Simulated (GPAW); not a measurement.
Wanted: an ASE script for a GPAW 26.7.0 run.

```yaml
Task: band structure
Functional: RPBE
Potentials_or_basis: the program's PAW data sets (release 1.2.1) made for this functional
Cutoff: 800 eV
Basis: pw
k_mesh: 4 × 4 × 4
Occupations: fermi-dirac, width 0.05 eV
Spin: collinear spin, ferromagnetic start, spin-orbit coupling
Starting_moments: "[0.5, 0.0, 0.0, 0.0, 0.0] μB"
Maxiter: 150
Band_path: GXMGZRAZ,XR,MA
Band_points: 80
spin_axis_theta_degrees: 0
spin_axis_phi_degrees: 0
Soc_after_scf: second variation
```

The structure of KNbO3 lies in KNbO3.cif:

```cif
data_KNbO3
_cell_length_a 3.99600000
_cell_length_b 3.99600000
_cell_length_c 4.06300000
_cell_angle_alpha 90.00000000
_cell_angle_beta 90.00000000
_cell_angle_gamma 90.00000000
_space_group_name_H-M_alt 'P4mm'
_space_group_name_Hall 'P 4 -2'
_space_group_IT_number 99
loop_
_space_group_symop_operation_xyz
'x,y,z'
'-y,x,z'
'-x,-y,z'
'y,-x,z'
'-x,y,z'
'y,x,z'
'x,-y,z'
'-y,-x,z'
loop_
_atom_site_label
_atom_site_type_symbol
_atom_site_symmetry_multiplicity
_atom_site_Wyckoff_symbol
_atom_site_fract_x
_atom_site_fract_y
_atom_site_fract_z
_atom_site_occupancy
Nb1 Nb 1 b 0.5000000000 0.5000000000 0.5000000000 1
K1 K 1 a 0.0000000000 0.0000000000 0.0180000000 1
O1 O 2 c 0.0000000000 0.5000000000 0.5400000000 1
O2 O 1 b 0.5000000000 0.5000000000 0.0440000000 1
```

Measurements of this composition are mostly on another form, of space group No. 38.

The input as run:

run.py

```python
import numpy as np
from ase.dft.bandgap import bandgap
from ase.io import read, write
from ase.units import GPa
from gpaw import GPAW, PW
from gpaw.spinorbit import soc_eigenstates

atoms = read('KNbO3.cif')
atoms.set_initial_magnetic_moments([0.5, 0.0, 0.0, 0.0, 0.0])

calc = GPAW(mode=PW(800),
            xc='RPBE',
            kpts={'size': (4, 4, 4), 'gamma': True},
            occupations={'name': 'fermi-dirac', 'width': 0.05},
            nbands=36,
            convergence={'density': 1e-05, 'energy': 1e-05},
            maxiter=150,
            txt='gpaw.txt')
atoms.calc = calc
energy = atoms.get_potential_energy()
forces = atoms.get_forces()
stress = atoms.get_stress()
calc.write('gs.gpw')
write('result.traj', atoms)
print(f'Energy: {energy:.6f} eV')
print('Forces (eV/A):')
print(forces.round(4))
print('Stress (GPa):', (stress / GPa).round(3))
print('Moments:', calc.get_magnetic_moments().round(3))
print('Fermi level:', round(calc.get_fermi_level(), 4), 'eV')
print(f'Gap: {bandgap(calc)[0]:.4f} eV, direct: {bandgap(calc, direct=True)[0]:.4f} eV')

path = atoms.cell.bandpath('GXMGZRAZ,XR,MA', npoints=80, eps=1e-4)
bs_calc = calc.fixed_density(kpts=path, symmetry='off', nbands=53,
                             convergence={'bands': 'CBM+6.0', 'eigenstates': 1e-6}, txt='bands.txt')
bs = bs_calc.band_structure()
bs.write('bs.json')
print(f'Gap on the path: {bandgap(bs_calc)[0]:.4f} eV')

soc = soc_eigenstates(bs_calc, theta=0, phi=0)
np.savetxt('soc_bands.dat', soc.eigenvalues(), fmt='%.4f')
mesh = soc_eigenstates('gs.gpw', theta=0, phi=0)
np.savetxt('soc_mesh.dat', mesh.eigenvalues(), fmt='%.4f')
print('Fermi level with spin-orbit coupling:', round(mesh.fermi_level, 4), 'eV')
```

Potentials or basis: the program's PAW data sets (release 1.2.1) made for this functional, pw.

Launch:

```sh
$ OMP_NUM_THREADS=1 python run.py
```

Results of the run:

- Pressure: 6.7 GPa
- Largest force: 0.072 eV/Å
- Band gap on the k mesh: 1.59 eV, indirect (least direct gap 2.40 eV)
- Band gap along the path: 1.59 eV, indirect (least direct gap 2.40 eV)
- Net moment: 0.00 μB per cell

Caveat: the k mesh is coarse; spin-orbit coupling was added after a scalar SCF, so levels and gaps hold it while energy, forces, pressure and moments don't; this program's spin-orbit splittings come out too wide for heavy elements.

It took 5.6 min on 1 thread of Arm Neoverse V1 (shared host), peak memory 0.89 GiB.
